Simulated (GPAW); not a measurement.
# Cu2O (Cuprite) (Pn-3m) in GPAW: convergence with response cutoff (eV)

Aim: find how far response cutoff (eV) must go before the results for Cu2O (Cuprite) settle, at PBE. This setting moves, with any that are tied to it; all else stays.

Program: GPAW 26.7.0. These are calculated values, not measurements. Logs are shortened: lines on timing, memory, paths and dates and some standing lists are left out, and cuts for length are marked. The log counts tension as positive stress, the text compression.

### Step 1. The crystal as given

The structure is cubic, space group Pn-3m (No. 224). Conventional cell: a = 4.260 Å, b = 4.260 Å, c = 4.260 Å, α = 90.00°, β = 90.00°, γ = 90.00°. Cu (site symmetry -3m) is surrounded by 2 O at 1.84 Å. Around O (site symmetry -43m) lie 4 Cu at 1.84 Å.

### Step 2. With response cutoff (eV) 10

run.py reads:

```python
import numpy as np
from ase.dft.bandgap import bandgap
from ase.io import write
from ase.spacegroup import crystal
from gpaw import GPAW, PW
from gpaw.response.df import DielectricFunction

# Cu 4b
# O 2a
atoms = crystal(['Cu', 'O'],
                basis=[[0.75, 0.25, 0.75],
                       [0.5, 0.5, 0.5]],
                spacegroup=224, setting=1,  # Pn-3m
                cellpar=[4.26, 4.26, 4.26, 90.0, 90.0, 90.0],
                primitive_cell=True)

calc = GPAW(mode=PW(550),
            xc='PBE',
            kpts={'size': (5, 5, 5), 'gamma': True},
            occupations={'name': 'fermi-dirac', 'width': 0.001},
            nbands=51,
            convergence={'density': 1e-06},
            maxiter=150,
            txt='gpaw.txt')
atoms.calc = calc
energy = atoms.get_potential_energy()
calc.write('gs.gpw')
write('result.traj', atoms)
print(f'Energy: {energy:.6f} eV')
print('Fermi level:', round(calc.get_fermi_level(), 4), 'eV')
print(f'Gap: {bandgap(calc)[0]:.4f} eV, direct: {bandgap(calc, direct=True)[0]:.4f} eV')

for size in [(7, 7, 7)]:
    name = 'x'.join(str(n) for n in size)
    dense = calc.fixed_density(kpts={'size': size, 'gamma': True},
                               nbands=106, convergence={'bands': 100},
                               update_fermi_level=True, txt=f'dense-{name}.txt')
    dense.write(f'{name}.gpw', mode='all')
    df = DielectricFunction(f'{name}.gpw', frequencies=np.array([0.0]), hilbert=False, eta=0.001,
                            ecut=10, nbands=100, intraband=False, txt=f'df-{name}.txt')
    for xc in ['RPA']:
        for direction in ['x', 'y', 'z', [0, 1, 1], [1, 0, 1], [1, 1, 0]]:
            e0, e = df.get_macroscopic_dielectric_constant(xc=xc, direction=direction)
            print(f'{name} {xc} {direction}: {e0:.4f} without, {e:.4f} with local fields')
```

Potentials or basis: GPAW PAW data sets (gpaw-data 1.2.1), pw.

Started as:

```console
OMP_NUM_THREADS=1 python run.py
```

Wall time 3.5 min (1 thread of Arm Neoverse V2, shared host); peak memory 0.43 GiB.

Results:

- Free energy: -26.8797 eV
- Band gap on the k mesh: 0.54 eV, direct
- Electronic dielectric tensor (diagonal): 9.55

### Step 3. With response cutoff (eV) 20

Changes to run.py since step 2:

```diff
@@ -39,3 +39,3 @@
     df = DielectricFunction(f'{name}.gpw', frequencies=np.array([0.0]), hilbert=False, eta=0.001,
-                            ecut=10, nbands=100, intraband=False, txt=f'df-{name}.txt')
+                            ecut=20, nbands=100, intraband=False, txt=f'df-{name}.txt')
     for xc in ['RPA']:
```

Potentials or basis: GPAW PAW data sets (gpaw-data 1.2.1), pw.

Started as:

```console
OMP_NUM_THREADS=1 python run.py
```

Run time: 3.5 min. Hardware: 1 thread of Arm Neoverse V2, shared host; peak memory 0.43 GiB.

Results:

```
Free energy                             : -26.8797 eV
Band gap on the k mesh                  : 0.54 eV, direct
Electronic dielectric tensor (diagonal) : 9.37
```

### Step 4. With response cutoff (eV) 30

Changes to run.py since step 3:

```diff
@@ -39,3 +39,3 @@
     df = DielectricFunction(f'{name}.gpw', frequencies=np.array([0.0]), hilbert=False, eta=0.001,
-                            ecut=20, nbands=100, intraband=False, txt=f'df-{name}.txt')
+                            ecut=30, nbands=100, intraband=False, txt=f'df-{name}.txt')
     for xc in ['RPA']:
```

Started as:

```console
OMP_NUM_THREADS=1 python run.py
```

Run time: 3.5 min. Hardware: 1 thread of Arm Neoverse V2, shared host; peak memory 0.43 GiB.

The run converged. Its results:

```
Free energy                             : -26.8797 eV
Band gap on the k mesh                  : 0.54 eV, direct
Electronic dielectric tensor (diagonal) : 9.19
```

### Step 5. With response cutoff (eV) 50

Changes to run.py since step 4:

```diff
@@ -39,3 +39,3 @@
     df = DielectricFunction(f'{name}.gpw', frequencies=np.array([0.0]), hilbert=False, eta=0.001,
-                            ecut=30, nbands=100, intraband=False, txt=f'df-{name}.txt')
+                            ecut=50, nbands=100, intraband=False, txt=f'df-{name}.txt')
     for xc in ['RPA']:
```

Started as:

```console
OMP_NUM_THREADS=1 python run.py
```

Wall time 3.5 min (1 thread of Arm Neoverse V2, shared host); peak memory 0.44 GiB.

Results (log left out):

```yaml
Free_energy: -26.8797 eV
Band_gap_on_the_k_mesh: 0.54 eV, direct
Electronic_dielectric_tensor_diagonal: 9.11
```

### Step 6. With response cutoff (eV) 80

Changes to run.py since step 5:

```diff
@@ -39,3 +39,3 @@
     df = DielectricFunction(f'{name}.gpw', frequencies=np.array([0.0]), hilbert=False, eta=0.001,
-                            ecut=50, nbands=100, intraband=False, txt=f'df-{name}.txt')
+                            ecut=80, nbands=100, intraband=False, txt=f'df-{name}.txt')
     for xc in ['RPA']:
```

Potentials or basis: GPAW PAW data sets (gpaw-data 1.2.1), pw.

Started as:

```console
OMP_NUM_THREADS=1 python run.py
```

Wall time 3.6 min (1 thread of Arm Neoverse V2, shared host); peak memory 0.45 GiB.

The run converged. Its results:

```
Free energy                             : -26.8797 eV
Band gap on the k mesh                  : 0.54 eV, direct
Electronic dielectric tensor (diagonal) : 9.09
```

### Step 7. With response cutoff (eV) 120

Changes to run.py since step 6:

```diff
@@ -39,3 +39,3 @@
     df = DielectricFunction(f'{name}.gpw', frequencies=np.array([0.0]), hilbert=False, eta=0.001,
-                            ecut=80, nbands=100, intraband=False, txt=f'df-{name}.txt')
+                            ecut=120, nbands=100, intraband=False, txt=f'df-{name}.txt')
     for xc in ['RPA']:
```

Started as:

```console
OMP_NUM_THREADS=1 python run.py
```

It took 3.6 min on 1 thread of Arm Neoverse V2, shared host; peak memory 0.47 GiB.

The run converged. Its results:

- Free energy: -26.8797 eV
- Band gap on the k mesh: 0.54 eV, direct
- Electronic dielectric tensor (diagonal): 9.05

### Step 8. With response cutoff (eV) 160

Changes to run.py since step 7:

```diff
@@ -39,3 +39,3 @@
     df = DielectricFunction(f'{name}.gpw', frequencies=np.array([0.0]), hilbert=False, eta=0.001,
-                            ecut=120, nbands=100, intraband=False, txt=f'df-{name}.txt')
+                            ecut=160, nbands=100, intraband=False, txt=f'df-{name}.txt')
     for xc in ['RPA']:
```

Potentials or basis: GPAW PAW data sets (gpaw-data 1.2.1), pw.

Started as:

```console
OMP_NUM_THREADS=1 python run.py
```

gpaw.txt:

```text
__  _  _
 | _ |_)|_||  |
 |__||  | ||/\| - 26.7.0

Input parameters:
  mode=PW(ecut=550.0),
  convergence={'density': 1e-06},
  kpts=MonkhorstPack(size=(5, 5, 5), gamma=True),
  maxiter=150,
  nbands=51,
  occupations=Occupations(name='fermi-dirac', width=0.001),
  xc=XC(name='PBE')

Diagonalizing LCAO Hamiltonian
Converting LCAO to pw mode
    .---------.
   /|         |
  / | Cu      |
 *  |         |
 |  |  O CuCu |
 |  .---------.
 | /Cu       /
 |/         /
 O---------*

Atoms  # Å, Bohr magnetons
|   | symbol |        x |        y |        z |    initial magnetic moments |
|---|--------|----------|----------|----------|-----------------------------|
| 0 |     Cu | 3.195000 | 1.065000 | 3.195000 | ( 0.0000,  0.0000,  0.0000) |
| 1 |     Cu | 1.065000 | 3.195000 | 3.195000 | ( 0.0000,  0.0000,  0.0000) |
| 2 |     Cu | 1.065000 | 1.065000 | 1.065000 | ( 0.0000,  0.0000,  0.0000) |
| 3 |     Cu | 3.195000 | 3.195000 | 1.065000 | ( 0.0000,  0.0000,  0.0000) |
| 4 |      O | 2.130000 | 2.130000 | 2.130000 | ( 0.0000,  0.0000,  0.0000) |
| 5 |      O | 0.000000 | 0.000000 | 0.000000 | ( 0.0000,  0.0000,  0.0000) |

Unit cell  # Å
| periodic |        x |        y |        z |  lengths |    angles |
|----------|----------|----------|----------|----------|-----------|
|      yes | 4.260000 | 0.000000 | 0.000000 | 4.260000 | 90.000000 |
|      yes | 0.000000 | 4.260000 | 0.000000 | 4.260000 | 90.000000 |
|      yes | 0.000000 | 0.000000 | 4.260000 | 4.260000 | 90.000000 |

Number of symmetries: 24
Symmetry operations  # r_c * U_cc + t_c -> r_c
|    | kind |            matrix            |
|----|------|------------------------------|
|  0 |  E   |  1, 0, 0,  0, 1, 0,  0, 0, 1 |
|  1 |  σ   |  1, 0, 0,  0, 0, 1,  0, 1, 0 |
|  2 |  σ   |  1, 0, 0,  0, 0,-1,  0,-1, 0 |
|  3 |  C2  |  1, 0, 0,  0,-1, 0,  0, 0,-1 |
|  4 |  σ   |  0, 1, 0,  1, 0, 0,  0, 0, 1 |
|  5 |  C3  |  0, 1, 0,  0, 0, 1,  1, 0, 0 |
|  6 |  C3  |  0, 1, 0,  0, 0,-1, -1, 0, 0 |
|  7 |  S4  |  0, 1, 0, -1, 0, 0,  0, 0,-1 |
[... 101 lines left out ...]
    |    p |        |      18.182 |    0.598 |
    |    d |        |       0.000 |    0.619 |

    Using partial waves for O as LCAO basis

Reference energy: -184167.511967  # eV

eigensolver:
  PPCG
  Converge bands: occupied
  niter=2

density mixing:
  MSR1-Mixer
  Pratt-step length: 0.05
  Maximum mixing coefficient: 0.75
  Old densities: 10
  SVD Regularization: 0.005
  Good broyden scale: 1.0
  Trust region scale: 1.0
  Backstep threshold: 4.0
  History deletion threshold: 6.0
  Fourier metric: weight=20.0, sigma=0.015

occupation numbers:
  Fermi-Dirac:
    width: 0.0010  # eV

poisson solver:
  ecut: 4400.0  # eV

xc functional:
  name: PBE with 2 nearest neighbor stencil

convergence criteria:
- Maximum integral of absolute [dens]ity change: 1e-06 electrons / valence electron
- Maximum [total energy] change in last 3 cyles: 0.0005 eV / valence electron
- Maximum integral of absolute [eigenst]ate change: 4e-08 eV^2 / valence electron
maximum number of iterations: 150

SCF iterations
|iter     | |      energy | eigst |  dens |
|---------|-|-------------|-------|-------|
|iter:   1| |  -32.734162 | +0.18 |       |
|iter:   2| |  -30.410271 | -1.62 | -0.98 |
|iter:   3| |  -26.985141 | -1.25 | -1.08 |
|iter:   4| |  -26.915709 | -3.00 | -1.70 |
|iter:   5| |  -26.882742 | -3.58 | -1.88 |
|iter:   6| |  -26.879719 | -4.27 | -2.37 |
|iter:   7| |  -26.879711c| -5.73 | -3.10 |
|iter:   8| |  -26.879723c| -6.03 | -3.60 |
|iter:   9| |  -26.879720c| -6.82 | -4.25 |
|iter:  10| |  -26.879720c| -8.44c| -4.55 |
|iter:  11| |  -26.879720c| -7.52c| -4.81 |
|iter:  12| |  -26.879720c| -8.73c| -5.94 |
|iter:  13| |  -26.879720c| -9.16c| -6.16c|

Converged in 13 steps
Energy contributions relative to reference atoms: (reference = -184167.511967)

Energy contributions:
  Kinetic:          -7.536310
  Coulomb:          -1.338641
  Zero:              0.365545
  External:          0.000000
  Xc:              -18.370315
  Entropy:          -0.000000
  Spinorbit:         0.000000
  ----------------------------
  Free energy:     -26.879720
  Extrapolated:    -26.879720

dipole moment: (-11.962341, -11.962341, -11.962341)  # |e|*Ang

Fermi level: 5.642
Eigenvalues  # (at kpt = [0.000, 0.000, 0.000])
| band index |      eig [eV] | occ [0-2] |
|------------|---------------|-----------|
|          0 |       -14.800 |     2.000 |
|        ... |               |           |
|         20 |         3.587 |     2.000 |
|         21 |         3.587 |     2.000 |
|         22 |         3.780 |     2.000 |
|         23 |         3.780 |     2.000 |
|         24 |         3.780 |     2.000 |
|         25 |         5.356 |     2.000 |
[... 8 lines left out ...]
|         34 |        14.668 |     0.000 |
|         35 |        14.668 |     0.000 |
|        ... |               |           |
|         50 |        28.662 |     0.000 |

Gap: 0.540 eV
Transition (v -> c):
  (s=0, k=0, n=27, [0.00, 0.00, 0.00]) -> (s=0, k=0, n=28, [0.00, 0.00, 0.00])
No difference between direct/indirect transitions
# Writing to gs.gpw (mode='')
```

df-7x7x7.txt:

```text
FrequencyGridDescriptor(from 0.000 to 0.000 eV, 1 points)
FrequencyGridDescriptor(from 0.000 to 0.000 eV, 1 points)

Calculating chi0 body with:
    Ground state adapter containing:
    Number of spins: 1
    Number of kpoints: 343
    Number of irreducible kpoints: 20
    Number of completely occupied states: 28
    Number of partially occupied states: 28

    Linear response parametrization:
    q_c: [0.0, 0.0, 0.0]
    Number of frequency points: 1
    Planewave cutoff: 160.0
    Number of bands: 100
    Number of planewaves: 365
    Broadening (eta): 0.001

Integrating chi0 body.

Symmetries of q_c:
    Direct symmetries (Uq -> q): 24
    Indirect symmetries (TUq -> q): 24
In total 48 allowed symmetries.

Integral kind: response function

Calculating chi0 optical extensions with:
    Ground state adapter containing:
    Number of spins: 1
    Number of kpoints: 343
    Number of irreducible kpoints: 20
    Number of completely occupied states: 28
    Number of partially occupied states: 28

    Linear response parametrization:
    Number of frequency points: 1
    Planewave cutoff: 160.0
    Number of bands: 100
    Number of planewaves: 365
    Broadening (eta): 0.001
Integrating chi0 head and wings.

Symmetries of q_c:
    Direct symmetries (Uq -> q): 24
    Indirect symmetries (TUq -> q): 24
In total 48 allowed symmetries.

Integral kind: response function wings

Finished calculating chi0
```

Run time: 3.6 min. Hardware: 1 thread of Arm Neoverse V2, shared host; peak memory 0.49 GiB.

Results:

| Item | Value |
| --- | --- |
| Free energy | -26.8797 eV |
| Band gap on the k mesh | 0.54 eV, direct |
| Electronic dielectric tensor (diagonal) | 9.02 |

### Step 9. Summary

```
response cutoff (eV)  dielectric constant  SCF cycles  CPU time (s)  peak memory (GiB)
                  10                9.546          13           210               0.43
                  20                9.372          13           210               0.43
                  30                9.188          13           210               0.43
                  50                9.113          13           210               0.44
                  80                9.090          13           220               0.45
                 120                9.049          13           210               0.47
                 160                9.021          13           220               0.49
```

Against the tightest run, the dielectric constant stays within 0.05 from 120 on. The tightest run that finished is the yardstick and may itself not be fully converged.

Caveats: the gap is small at this level, which inflates the dielectric constant; the long-wavelength limit can be off by several per cent where d states take part; an odd mesh through Γ misses points on the zone boundary, where band edges often lie.
